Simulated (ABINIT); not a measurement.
A run of ABINIT 10.8.3 (patched build):

Contents of run.abi:

```
# Pseudopotentials
pp_dirpath "./"
pseudos "W.upf, B.upf"

# Structure
acell 3*1.0 Angstrom
rprim
     1.5809060600    -4.2411156800     0.0000000000
     1.5809060600     4.2411156800     0.0000000000
     0.0000000000     0.0000000000     3.0951265000
ntypat 2
znucl 74 5
natom 4
typat 1 1 2 2
xred
     0.1446147700     0.8553852300     0.2500000000
     0.8553852300     0.1446147700     0.7500000000
     0.4389781600     0.5610218400     0.2500000000
     0.5610218400     0.4389781600     0.7500000000
chkprim 0
chksymtnons 0
tolsym 1.0e-6

# Plane-wave basis
ecut 34.0

# k points
kptopt 1
ngkpt 7 7 7
nshiftk 1
shiftk 0.0 0.0 0.0

# Exchange and correlation
ixc -116133

# Bands and occupations
nband 21
occopt 3
tsmear 0.05 eV

# SCF cycle
nstep 100
tolvrs 1.0e-10

# Output
iomode 3
prtwf 0
prtden 0
prteig 0
prtebands 0
enunit 1
```

Potentials or basis: PseudoDojo NC SR PBEsol v0.4.1 standard.

Run with:

```bash
$ abinit run.abi > log 2>&1
```

Hardware: 1 thread of Intel(R) Xeon(R) Platinum 8488C (Sapphire Rapids) (shared host).

Question: How long does it take, and how much memory?

Answer: Wall time 2.9 min on 1 thread of Intel(R) Xeon(R) Platinum 8488C (Sapphire Rapids) (shared host), peak memory 0.13 GiB. Counts: scf iterations 13, mpi ranks 1, k points 64, bands 21, plane waves 2673.
